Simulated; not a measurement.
Structure: a 7-atom cell of Al2HgS4 (I-4) from a materials database, at its r2SCAN minimum. Space group I-4 (No. 82), tetragonal; conventional cell a = 5.580 Å, c = 10.235 Å, 22.76 Å³ an atom. Al is surrounded by 4 S at 2.26 Å; Hg is surrounded by 4 S at 2.56 Å; S is surrounded by 2 Al at 2.26 Å and 1 Hg at 2.56 Å.

```xyz
7
Lattice="-2.7901 2.7901 5.1175 2.7901 -2.7901 5.1175 2.7901 2.7901 -5.1175" Properties=species:S:1:pos:R:3 pbc="T T T"
Al    2.7901    0.0000    2.5588
Al    0.0000    0.0000    5.1175
Hg    0.0000    0.0000    0.0000
S     1.3009   -1.2278    3.7335
S     1.4892    4.0179   -1.3840
S     1.5623    1.4892    1.3840
S     1.2278    1.3009    6.5015
```

The questions ask for values computed with a plane-wave code on this geometry. The values are computed, non-magnetic, and not measurements.

Given (6×6×6 mesh): r2SCAN gives an indirect gap of 2.49 eV, from k = (0.234, -0.240, -0.344) to Γ; the least direct gap is 2.61 eV at Γ.

**Question.** How does the gap change from r2SCAN to PBE+SOC (6×6×6)?

**Answer.** With PBE+SOC the valence top lies at k = (0.234, -0.240, -0.344) and the conduction bottom at Γ, 2.09 eV higher; the smallest vertical gap, at Γ, is 2.18 eV. The gap differs by -0.40 eV from r2SCAN's.

**Question.** Estimate the gap with HSE06 on 4×4×4.

**Answer.** The HSE06 gap is indirect, 3.13 eV (k = (0.234, -0.240, -0.344) to Γ), below the direct gap of 3.23 eV at Γ. The gap differs by +0.64 eV from r2SCAN's.

**Question.** How does the gap change from r2SCAN to PBE0 (4×4×4)?

**Answer.** With PBE0 the valence top lies at k = (0.234, -0.240, -0.344) and the conduction bottom at Γ, 3.83 eV higher; the smallest vertical gap, at Γ, is 3.92 eV. The gap differs by +1.34 eV from r2SCAN's.

**Question.** What does r2SCAN0 give for the gap (4×4×4 mesh)?

**Answer.** The r2SCAN0 gap is indirect, 4.07 eV (k = (0.234, -0.240, -0.344) to Γ), below the direct gap of 4.17 eV at Γ. The gap differs by +1.58 eV from r2SCAN's.

**Question.** What fraction of exact exchange does the dielectric-dependent hybrid take (1/ε∞ of PBE, averaged over directions)?

**Answer.** 0.175.

**Question.** Relaxed again with PBEsol, is the cell stable at the zone centre, and where do its optical modes lie?

**Answer.** The zone-centre optical frequencies run from 65 to 449 cm⁻¹, none imaginary (the rest of the zone wasn't tested). With the long-range field the highest mode reaches 481 cm⁻¹.

Only the levels marked +SOC include spin-orbit coupling.

Where an edge lies off the special points, it is a point of the mesh or the k point where a search put PBE's edge or least direct gap, reused for the other functionals, whose own edges may lie a little apart.

Coordinates of k points refer to the reciprocal vectors of the primitive cell of the runs.

The meshes of the hybrids are coarse, so their gaps aren't converged to the digits shown.

PBE's own run along the path (2.11 eV) came before the search for the edges and missed one, so it isn't listed.

Run times: 12 timed runs behind this needed 12 s to 8 min of wall time each (median 44 s), on 2 threads of AMD EPYC 7R13 (Zen 3), plus one NVIDIA H100 GPU for 5 of the runs. Of these: PBE band structure (7 atoms), 12 s on 2 threads; PBE relaxation (7 atoms), 22 s on 2 threads; PBEsol relaxation (7 atoms), 31 s on 2 threads; r2SCAN relaxation (7 atoms), 46 s on 2 threads; r2SCAN0 single point (7 atoms), 64 s on one NVIDIA H100 GPU, with 2 threads; PBEsol phonon run, 8 min on 2 threads. Launch command of the longest: `dft run input.yaml --threads 2 --pin off --max-ram 29491MiB --backend cpu --events-out ev --progress --plain --runs-dir out`. This isn't a like-for-like benchmark. The hosts were shared, so the times are rough. The program was a development build.
